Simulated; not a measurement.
Runs of the program on SnTe. It takes space group Fm-3m (No. 225, cubic). The conventional cell has a = 6.302 Å, b = 6.302 Å, c = 6.302 Å, α = 90.00°, β = 90.00°, γ = 90.00°. Te (site symmetry m-3m) has 6 Sn at 3.15 Å as nearest neighbours. Around Sn (site symmetry m-3m) lie 6 Te at 3.15 Å.

```tsv
task	level	potentials or basis	cell	k mesh	cutoff (eV)	smearing	basis error allowed	mesh quality	pressure (GPa)	relaxed volume (Å³/atom)
single point	PBE	all-electron LAPW, scalar-relativistic	as given	5 × 5 × 5	170	fermi-dirac 0.06 eV	0.002 eV/atom	not flagged	2.2	-
relaxation of cell and atoms	RPBE	all-electron LAPW, scalar-relativistic	relaxed	7 × 7 × 7	-	fermi-dirac 0.05 eV	0.001 eV/atom	not flagged	0.0	34.04
relaxation of cell and atoms	revPBE	all-electron LAPW, scalar-relativistic	relaxed	7 × 7 × 7	-	fermi-dirac 0.05 eV	0.001 eV/atom	not flagged	0.0	33.70
relaxation of cell and atoms	PBEsol	all-electron LAPW, scalar-relativistic	relaxed	7 × 7 × 7	-	fermi-dirac 0.05 eV	0.001 eV/atom	not flagged	0.0	(a)
relaxation of cell and atoms	RPBE+D3(BJ)	all-electron LAPW, scalar-relativistic	relaxed	7 × 7 × 7	-	fermi-dirac 0.05 eV	0.001 eV/atom	not flagged	0.0	25.31
band structure	RPBE	all-electron LAPW, scalar-relativistic	as given	7 × 7 × 7	185	fermi-dirac 0.05 eV	0.001 eV/atom	not flagged	(b)	-
```

Alike in all rows: no spin polarisation.

**Question.** Fill in the values left out.

**Answer.** (a) 31.03; (b) 3.7.

Caveats: the volume moved by over 15 % (some runs); the volume moved by -19 % from the deposited cell, more than functionals usually miss (some runs).

Not every run made on this cell is shown here.

Wall-clock times with 2 atoms in the input: PBE single point, 3.8 s; PBEsol cell relaxation, 8.3 s; RPBE band structure, 11 s; revPBE cell relaxation, 20 s; RPBE cell relaxation, 20 s; RPBE+D3(BJ) cell relaxation, 27 s. They ran on one thread of Arm Neoverse V1 or Intel Xeon 6975P-C (Granite Rapids). Each time covers all that its run computed. The hosts were shared, so the times are rough. The program was a development build.
